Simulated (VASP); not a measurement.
# InP (P6_3mc) in VASP: Born charges and dielectric tensor with LDA

Aim: the Born charges and dielectric tensor of InP with LDA.

Program: VASP 6.6.1. These are calculated values, not measurements. Logs are shortened: lines on timing, memory, paths and dates and some standing lists are left out, and cuts for length are marked.

## 1. Starting point

Symmetry: P6_3mc, No. 186, hexagonal system. Conventional cell: a = 4.112 Å, b = 4.112 Å, c = 6.755 Å, α = 90.00°, β = 90.00°, γ = 120.00°. In (site symmetry 3m) has 4 P at 2.52 to 2.53 Å as nearest neighbours. P (site symmetry 3m) has 4 In at 2.52 to 2.53 Å as nearest neighbours.

Measurements of this composition are mostly on another form, of space group No. 216.

## 2. Born charges and dielectric tensor, LDA

INCAR

```
ALGO     = Fast           # electronic algorithm
EDIFF    = 1E-8           # SCF threshold, eV
ENCUT    = 600            # plane-wave cutoff, eV
IBRION   = 8              # ionic algorithm
ISIF     = 2              # what is computed and relaxed
ISMEAR   = 0              # smearing method
LASPH    = T              # aspherical terms in the spheres
LCHARG   = F              # write CHGCAR
LEPSILON = T              # dielectric tensor by DFPT
LREAL    = F              # projectors in reciprocal space
LWAVE    = F              # write WAVECAR
NELM     = 100            # most SCF steps
NSW      = 1              # ionic steps
PREC     = Accurate       # precision mode
SIGMA    = 0.02           # smearing width, eV
```

KPOINTS

```
k-points
0
Gamma
  6 6 2
```

POSCAR

```
InP
1.0
    4.1123400000      0.0000000000      0.0000000000
   -2.0561700000      3.5613900000      0.0000000000
    0.0000000000      0.0000000000      6.7552500000
In P
2 2
Direct
    0.6666700000      0.3333300000      0.5002900000
    0.3333300000      0.6666700000      0.0002900000
    0.6666700000      0.3333300000      0.8747100000
    0.3333300000      0.6666700000      0.3747100000
```

Potentials or basis: VASP PAW LDA potentials, release 64 (In_d, P).

Command:

```sh
> cat potpaw_LDA.64/In_d/POTCAR potpaw_LDA.64/P/POTCAR > POTCAR
> mpirun -np 1 vasp_std > vasp.out
```

OUTCAR:

```text
EDIFF = 1E-8
   ENCUT = 600
   IBRION = 8
   ISIF = 2
   ISMEAR = 0
   LASPH = T
   LEPSILON = T
   LREAL = F
   NELM = 100
   NSW = 1
   PREC = Accurate

 ion  position               nearest neighbor table
   1  0.667  0.333  0.500-   4 2.52   4 2.52   4 2.52   3 2.53
   2  0.333  0.667  0.000-   3 2.52   3 2.52   3 2.52   4 2.53
   3  0.667  0.333  0.875-   2 2.52   2 2.52   2 2.52   1 2.53
   4  0.333  0.667  0.375-   1 2.52   1 2.52   1 2.52   2 2.53

  LATTYP: Found a hexagonal cell.
 ALAT       =     4.1123400000
 C/A-ratio  =     1.6426778914

  Lattice vectors:

 A1 = (   4.1123400000,   0.0000000000,   0.0000000000)
 A2 = (  -2.0561700000,   3.5613900000,   0.0000000000)
 A3 = (   0.0000000000,   0.0000000000,   6.7552500000)

Analysis of symmetry for initial positions (statically):
=====================================================================
 Subroutine PRICEL returns:
 Original cell was already a primitive cell.

 Routine SETGRP: Setting up the symmetry group for a
 hexagonal supercell.

 Subroutine GETGRP returns: Found  4 space group operations
 (whereof  2 operations were pure point group operations)
 out of a pool of 24 trial point group operations.

The static configuration has the point symmetry C_1h.
 The point group associated with its full space group is C_2v.

Analysis of symmetry for dynamics (positions and initial velocities):
=====================================================================
 Subroutine PRICEL returns:
 Original cell was already a primitive cell.

 Routine SETGRP: Setting up the symmetry group for a
 hexagonal supercell.

 Subroutine GETGRP returns: Found  4 space group operations
 (whereof  2 operations were pure point group operations)
 out of a pool of 24 trial point group operations.

The dynamic configuration has the point symmetry C_1h.
 The point group associated with its full space group is C_2v.

 Subroutine INISYM returns: Found  4 space group operations
 (whereof  2 operations are pure point group operations),
 and found     1 'primitive' translations

----------------------------------------------------------------------------------------

                                     Primitive cell

  volume of cell :      98.9350

  direct lattice vectors                    reciprocal lattice vectors
     4.112340000  0.000000000  0.000000000     0.243170555  0.140394621  0.000000000
    -2.056170000  3.561390000  0.000000000     0.000000000  0.280789242  0.000000000
     0.000000000  0.000000000  6.755250000     0.000000000  0.000000000  0.148033011

  length of vectors
     4.112340000  4.112339213  6.755250000     0.280789189  0.280789242  0.148033011

  position of ions in fractional coordinates (direct lattice)
     0.666670000  0.333330000  0.500290000
     0.333330000  0.666670000  0.000290000
     0.666670000  0.333330000  0.874710000
     0.333330000  0.666670000  0.374710000

  ion indices of the primitive-cell ions
   primitive index   ion index
                 1           1
                 2           2
                 3           3
                 4           4

----------------------------------------------------------------------------------------

 KPOINTS: k-points
[... 763 lines left out ...]
  ---------------------------------------------------
  free energy    TOTEN  =        -7.06143076 eV

  energy without entropy =       -7.06143076

------------------------ aborting loop because EDIFF is reached ----------------------------------------

--------------------------------------- Ionic step        2  -------------------------------------------

------------------------ aborting loop because EDIFF is reached ----------------------------------------

--------------------------------------- Ionic step        3  -------------------------------------------

------------------------ aborting loop because EDIFF is reached ----------------------------------------

 PIEZOELECTRIC TENSOR FIELD DIRECTION 3  (e Angst)
 -----------------------------------------------------------------------------
     2.75169  0.00018  0.00000           (  0.04724  0.00027  0.00000)
     0.00018  2.75189  0.00000           (  0.00027  0.04755  0.00000)
    -0.00000  0.00000 -6.42030           (  0.00000  0.00000 -0.08859)

 PIEZOELECTRIC TENSOR FIELD DIRECTION 3  (C/m^2)
 -----------------------------------------------------------------------------
     0.44561  0.00003  0.00000
     0.00003  0.44565  0.00000
    -0.00000  0.00000 -1.03972

[... ionic steps 4 to 9 ...]

--------------------------------------- Ionic step       10  -------------------------------------------

------------------------ aborting loop because EDIFF is reached ----------------------------------------

[... ionic steps 11 to 11 ...]

--------------------------------------- Ionic step       12  -------------------------------------------

 Free energy of the ion-electron system (eV)
  ---------------------------------------------------
  ---------------------------------------------------
  free energy    TOTEN  =        -0.05887729 eV

  energy without entropy =       -0.05887729

------------------------ aborting loop because EDIFF is reached ----------------------------------------

 INTERNAL STRAIN TENSOR  FOR ION    3  DIRECTION 3   (eV/Angst):
 -----------------------------------------------------------------------------
     4.98506  0.05580 -0.12822
     0.05580  5.04949  0.07403
     0.10274 -0.05932 -9.39506

 MACROSCOPIC STATIC DIELECTRIC TENSOR (including local field effects in DFT)
 ------------------------------------------------------
          25.973044    -0.000609    -0.000000
          -0.000609    25.972328     0.000000
           0.000000     0.000000    21.185706
 ------------------------------------------------------

 PIEZOELECTRIC TENSOR (including local field effects)  for field in x, y, z        (e  Angst)
          XX          YY          ZZ          XY          YZ          ZX
  --------------------------------------------------------------------------------
  x     0.00000     0.00000     0.00000     0.00000    -0.00214     3.45114
  y     0.00000    -0.00000     0.00000     0.00000     3.44868    -0.00213
  z     2.75169     2.75189    -6.42030     0.00018     0.00000     0.00000

 PIEZOELECTRIC TENSOR (including local field effects)  for field in x, y, z        (C/m^2)
          XX          YY          ZZ          XY          YZ          ZX
  --------------------------------------------------------------------------------
  x     0.00000     0.00000     0.00000     0.00000    -0.00035     0.55889
  y     0.00000    -0.00000     0.00000     0.00000     0.55849    -0.00034
  z     0.44561     0.44565    -1.03972     0.00003     0.00000     0.00000

 BORN EFFECTIVE CHARGES (including local field effects) (in |e|, cummulative output)
 ---------------------------------------------------------------------------------
 ion    1
    1     2.54488    -0.00002    -0.00002
    2    -0.00002     2.54485     0.00001
    3     0.00004    -0.00002     2.70970
 ion    2
    1     2.54488    -0.00002     0.00002
    2    -0.00002     2.54485    -0.00001
    3    -0.00004     0.00002     2.70970
 ion    3
    1    -2.54488     0.00002    -0.00002
    2     0.00002    -2.54485     0.00001
    3     0.00002    -0.00001    -2.70970
 ion    4
    1    -2.54488     0.00002     0.00002
    2     0.00002    -2.54485    -0.00001
    3    -0.00002     0.00001    -2.70970

 INTERNAL STRAIN TENSOR FOR ION    4 for displacements in x,y,z  (eV/Angst):
          X           Y           Z          XY          YZ          ZX
  --------------------------------------------------------------------------------
  x    -0.00575     0.00261     0.00189    -7.50366     0.04609     5.28333
  y    -7.73892     7.74073    -0.00109     0.39652     4.96765    -0.03797
  z     4.98506     5.04949    -9.39506     0.05580     0.05932     0.12822

 SECOND DERIVATIVES (NOT SYMMETRIZED)
 ------------------------------------
               1X          1Y          1Z          2X          2Y          2Z          3X          3Y          3Z          4X          4Y          4Z
  1X    -8.138166   -0.001297    0.000355   -0.293860    0.001321   -0.000089    0.428690   -0.001725   -0.001721    8.003336    0.001702    0.001455
  1Y    -0.001297   -8.139661   -0.000205    0.001321   -0.292335    0.000052   -0.001725    0.426698    0.000993    0.001702    8.005297   -0.000840
  1Z     0.001467   -0.000847  -10.148321    0.003924   -0.002265    2.023991   -0.001376    0.000795    5.421177   -0.004014    0.002318    2.703153
  2X    -0.293860    0.001321    0.000089   -8.138166   -0.001297   -0.000355    8.003336    0.001702   -0.001455    0.428690   -0.001725    0.001721
  2Y     0.001321   -0.292335   -0.000052   -0.001297   -8.139661    0.000205    0.001702    8.005297    0.000840   -0.001725    0.426698   -0.000993
  2Z    -0.003924    0.002265    2.023991   -0.001467    0.000847  -10.148321    0.004014   -0.002318    2.703153    0.001376   -0.000795    5.421177
  3X     0.444078   -0.001517   -0.000030    8.017874    0.002059    0.000386   -8.553364   -0.004294    0.001575    0.091413    0.003752   -0.001931
  3Y    -0.001517    0.442325    0.000017    0.002059    8.020248   -0.000223   -0.004294   -8.558318   -0.000909    0.003752    0.095745    0.001115
  3Z     0.000172   -0.000099    5.380119    0.001510   -0.000872    2.738777   -0.000833    0.000481  -10.344044   -0.000850    0.000491    2.225147
  4X     8.017874    0.002059   -0.000386    0.444078   -0.001517    0.000030    0.091413    0.003752    0.001931   -8.553364   -0.004294   -0.001575
  4Y     0.002059    8.020248    0.000223   -0.001517    0.442325   -0.000017    0.003752    0.095745   -0.001115   -0.004294   -8.558318    0.000909
  4Z    -0.001510    0.000872    2.738777   -0.000172    0.000099    5.380119    0.000850   -0.000491    2.225147    0.000833   -0.000481  -10.344044

 Eigenvectors and eigenvalues of the dynamical matrix
 ----------------------------------------------------

   1 f  =   10.039311 THz    63.078852 2PiTHz  334.875370 cm-1    41.519236 meV
             X         Y         Z           dx          dy          dz
      2.056191  1.187118  3.379584    -0.000192    0.000111    0.102609
     -0.000021  2.374272  0.001959    -0.000192    0.000111   -0.102609
      2.056191  1.187118  5.908885     0.000379   -0.000219   -0.699622
     -0.000021  2.374272  2.531260     0.000379   -0.000219    0.699622
[... 71 lines left out ...]
  12 f/i=    0.006880 THz     0.043226 2PiTHz    0.229482 cm-1     0.028452 meV
             X         Y         Z           dx          dy          dz
      2.056191  1.187118  3.379584    -0.313880   -0.543654   -0.000000
     -0.000021  2.374272  0.001959    -0.313880   -0.543654   -0.000000
      2.056191  1.187118  5.908885    -0.162727   -0.281850   -0.000000
     -0.000021  2.374272  2.531260    -0.162727   -0.281850   -0.000000

--------------------------------------------------------------------------------------------------------

 MACROSCOPIC STATIC DIELECTRIC TENSOR IONIC CONTRIBUTION
 ------------------------------------------------------
           2.804638    -0.000127     0.000000
          -0.000127     2.804490    -0.000000
           0.000000    -0.000000     3.307101
 ------------------------------------------------------

 ELASTIC MODULI CONTR FROM IONIC RELAXATION (kBar)
 Direction    XX          YY          ZZ          XY          YZ          ZX
 --------------------------------------------------------------------------------
 XX        -325.5629    125.6072    187.2172     10.6271     -0.0000      0.0000
 YY         125.6072   -325.7505    187.3513    -10.7899      0.0000     -0.0000
 ZZ         187.2172    187.3513   -350.6672      0.1162     -0.0000      0.0000
 XY          10.6271    -10.7899      0.1162   -215.3515     -0.0000      0.0000
 YZ          -0.0000      0.0000     -0.0000     -0.0000    -94.7698     -0.5292
 ZX           0.0000     -0.0000      0.0000      0.0000     -0.5292   -107.6022
 --------------------------------------------------------------------------------

 PIEZOELECTRIC TENSOR IONIC CONTR  for field in x, y, z        (C/m^2)
          XX          YY          ZZ          XY          YZ          ZX
  --------------------------------------------------------------------------------
  x     0.00000    -0.00000     0.00000     0.00000    -0.00545    -0.51681
  y    -0.00000     0.00000    -0.00000    -0.00000    -0.48493     0.00323
  z    -0.54110    -0.54128     1.01331    -0.00015     0.00000    -0.00000
```

It took 20 min on 1 thread of Intel Xeon Platinum 8488C (Sapphire Rapids), shared host; peak memory 0.56 GiB.

What came out:

| Quantity | Value |
| --- | --- |
| Band gap on the k mesh | 0.67 eV, direct |
| Electronic dielectric tensor (diagonal) | 25.97, 25.97, 21.19 |
| Born charges (mean of the diagonal) | In +2.60; P -2.60 e |
| Highest phonon frequency at Γ, LO-TO splitting left out | 335 cm⁻¹ |

Levels at points of the mesh, in eV from the valence-band top:
```
           k point  band 16  band 17  band 18  band 19  band 20  band 21
(0.00, 0.00, 0.00)    -0.12     0.00     0.00     0.67     1.11     3.82
(0.50, 0.00, 0.00)    -2.45    -2.09    -1.06     1.68     2.46     3.53
(0.50, 0.50, 0.00)    -2.45    -2.09    -1.06     1.68     2.46     3.53
(0.00, 0.00, 0.50)    -0.60    -0.60    -0.60     1.70     1.70     4.44
(0.50, 0.00, 0.50)    -1.91    -1.85    -1.85     1.62     1.62     3.16
(0.50, 0.50, 0.50)    -1.91    -1.85    -1.85     1.62     1.62     3.16
```

Phonon frequencies in cm⁻¹ (negative: imaginary):
| q point | frequencies |
| --- | --- |
| (0.000, 0.000, 0.000) | 0 0 0 49 49 164 301 303 304 307 307 335 |

Electronic dielectric tensor:
```
25.97  0.00  0.00
 0.00 25.97  0.00
 0.00  0.00 21.19
```

Born effective charge tensors (e):
atom 1, In
```
2.54 0.00 0.00
0.00 2.54 0.00
0.00 0.00 2.71
```
atom 2, In
```
2.54 0.00 0.00
0.00 2.54 0.00
0.00 0.00 2.71
```
atom 3, P
```
-2.54  0.00  0.00
 0.00 -2.54  0.00
 0.00  0.00 -2.71
```
atom 4, P
```
-2.54  0.00  0.00
 0.00 -2.54  0.00
 0.00  0.00 -2.71
```

Caveat: the k mesh is coarse (spacing up to 0.47 Å⁻¹), so the values aren't converged; the gap is small at this level, which inflates the dielectric constant; spin-orbit coupling is left out, which moves the levels of the heavy elements.
